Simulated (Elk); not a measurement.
WS2, 3 atoms in the cell. The cell holds a slab with vacuum, 3 atoms: a = 3.184 Å, b = 3.184 Å, c = 16.951 Å, α = 90.00°, β = 90.00°, γ = 120.00°. 

| Property | Result |
| --- | --- |
| Program | Elk 11.2.3 (patched build) |
| Task | band structure |
| Functional | PBEsol |
| Potentials or basis | APW+lo |
| rgkmax | 8 |
| k mesh | 10 × 10 × 2 |
| Occupations | fermi-dirac, width 0.05 eV |
| Spin | no spin polarisation |
| Band path | G-M-K-G-A-L-H-A |
| Local orbitals added to the species files | ["S d"] |
| tasks | [0, 21] |
| Muffin-tin radii | S 1.87, W 2.38 bohr |
| gmaxvr | 14 |
| lmaxapw | 10 |
| lmaxo | 10 |
| nrmtscf | 1.5 |
| nempty | 8 |
| epspot | 1e-06 |
| epsengy | 1e-05 |
| maxscl | 120 |
| tforce | yes |

Potentials or basis: APW+lo.

Command:

```console
$ OMP_NUM_THREADS=4 elk
```

Hardware: 4 threads of Arm Neoverse V2, on a shared host.

Task: Estimate the wall time of this run.

Result: It took 5.6 min on 4 threads of Arm Neoverse V2 (shared host), peak memory 0.54 GiB. Counts: scf iterations 18, k points 44, basis 1092.
